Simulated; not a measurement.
**Response of MgRh to small distortions**

```
Mg Rh
1.0
     3.09920    0.00000    0.00000
     0.00000    3.09920    0.00000
     0.00000    0.00000    3.09920
Mg Rh
1 1
Direct
  0.00000 0.00000 0.00000
  0.50000 0.50000 0.50000
```

Atom numbers follow the list: Mg1, Rh2.

The conventional cell has a = 3.099 Å, b = 3.099 Å, c = 3.099 Å, α = 90.00°, β = 90.00°, γ = 90.00°. Mg (atom 1) is surrounded by 8 Rh at 2.68 Å. Rh (atom 2) is surrounded by 8 Mg at 2.68 Å.

The cell comes from COD entry 1539836, which wasn't checked; take it as a given geometry.

Spin polarisation is left out, and whether a magnetic state lies lower isn't shown here.

All numbers below come from DFT, LDA, all-electron LAPW, scalar-relativistic.

Numerical set-up: a Γ-centred 13×13×13 k mesh, Fermi–Dirac smearing of 0.05 eV, basis error target 0.25 meV/atom, no spin polarisation.

The unchanged cell is at -6.24 GPa.

In a metal, stresses and small energies carry noise from the k mesh.

x, y and z are the Cartesian axes of the cell as listed; fractional coordinates follow a strain, and an engineering shear is twice the off-diagonal strain component.

**Question.** With this change (equal xy, yz and zx engineering shear strains of -2 %), what becomes of the energy and stress?

**Answer.** Energy change +4 meV/atom; stress change (xx, yy, zz, yz, xz, xy) 0.14, 0.14, 0.14, 1.64, 1.64, 1.64 GPa, compression positive.

With equal xy, yz and zx engineering shear strains of -1 %: energy change +1 meV/atom; stress change (xx, yy, zz, yz, xz, xy) 0.03, 0.03, 0.03, 0.79, 0.79, 0.79 GPa, compression positive.

With equal xy, yz and zx engineering shear strains of +1 %: energy change +1 meV/atom; stress change (xx, yy, zz, yz, xz, xy) 0.03, 0.03, 0.03, -0.74, -0.74, -0.74 GPa, compression positive.

**Question.** With this change (equal xy, yz and zx engineering shear strains of +2 %), what becomes of the energy and stress?

**Answer.** Energy change +4 meV/atom; stress change (xx, yy, zz, yz, xz, xy) 0.13, 0.13, 0.13, -1.44, -1.44, -1.44 GPa, compression positive.

Cost: 5 timed runs behind this (inputs of 2 atoms) took 30 to 36 s of wall time each (median 35 s), on one thread of Arm Neoverse V1 or Intel Xeon Platinum 8488C (Sapphire Rapids). Launch command: `dft run input.yaml --threads 1 --pin off --max-ram 3072MiB --backend cpu --events-out ev --progress --plain --runs-dir out`. The hosts were shared with other jobs. The program was a development build.
